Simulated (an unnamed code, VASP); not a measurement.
# One calculation of CdHgTe2, two programs

File INCAR:

```
SYSTEM = CdHgTe2
PREC = Accurate ; ENCUT = 520
EDIFF = 1E-7 ; ISMEAR = 0
SIGMA = 0.1 ; LREAL = .FALSE.
LASPH = .TRUE. ; NELM = 60
ALGO = Normal ; ISIF = 2
LWAVE = .FALSE. ; LCHARG = .FALSE.
GGA = PE ; NBANDS = 26
```

KPOINTS

```
Automatic mesh
0
G
  6 6 6
  0 0 0
```

Contents of POSCAR:

```
CdHgTe2
1.0
    2.3236307016      1.3415488110      7.5833531998
   -2.3236307016      1.3415488110      7.5833531998
    0.0000000000     -2.6830976221      7.5833531998
Cd Hg Te
1 1 2
Direct
    0.9998265300      0.9998265300      0.9998265300
    0.5000090800      0.5000090800      0.5000090800
    0.1248188400      0.1248188400      0.1248188400
    0.6253455500      0.6253455500      0.6253455500
```

Input for the unnamed code:

```yaml
crystal:
  lattice:
    - [2.3236307016, 1.341548811, 7.5833531998]
    - [-2.3236307016, 1.341548811, 7.5833531998]
    - [0.0, -2.6830976221, 7.5833531998]
  atoms:
    - { symbol: Cd, position: [0.99982653, 0.99982653, 0.99982653] }
    - { symbol: Hg, position: [0.50000908, 0.50000908, 0.50000908] }
    - { symbol: Te, position: [0.12481884, 0.12481884, 0.12481884] }
    - { symbol: Te, position: [0.62534555, 0.62534555, 0.62534555] }
basis:
  ecutwfc: 420
kpoints:
  mp_grid: { grid: [6, 6, 6] }
hamiltonian:
  xc: pbe
scf:
  occupations: { method: gaussian, width: 0.1 }
output:
  forces: true
  stress: true
  eigenvalues: true
```

The cell comes from a database or a generator and needn't be the stable form of this composition.

Alike in both runs: task single point; functional PBE; k mesh 6 × 6 × 6; occupations gaussian, width 0.1 eV; no spin polarisation.

```csv
,VASP,unnamed code
version,VASP 6.6.1,unnamed code
potentials or method,"VASP PAW PBE potentials, release 64 (Cd, Hg, Te)","scalar-relativistic, plane waves, PAW"
plane-wave cutoff (eV),520,420
valence electrons in the cell,36,72
```

The unnamed code gave:

| Quantity | Value |
| --- | --- |
| gap on the k mesh at the Fermi level (eV) | none |
| pressure (GPa) | 1.1 |
| largest component of the traceless stress (GPa) | 0.05 |
| rms of the force components (eV/Å) | 0.009 |

Estimate VASP's values.

gap on the k mesh at the Fermi level (eV): none; pressure (GPa): 1.2; largest component of the traceless stress (GPa): 0.05; rms of the force components (eV/Å): 0.008.

Atom by atom the forces differ by 0.001 eV/Å (rms over components). A gap of «none» marks a metal or a gap that the smearing closes. The two sets of potentials don't hold the same shells in valence.

Spin-orbit coupling is left out, which matters for the levels of Hg, Te.

Cost of the runs:

- unnamed code: 29 s of wall time on 1 thread (processor not recorded), started by `dft run input.yaml --threads 1 --pin off --max-ram 1331MiB --backend cpu --events-out ev --progress --plain --runs-dir out`.

Each run was timed once on a shared host, so it is rough. A run may also have computed things that aren't shown. The unnamed code was a development build. These times show the scale of the cost.
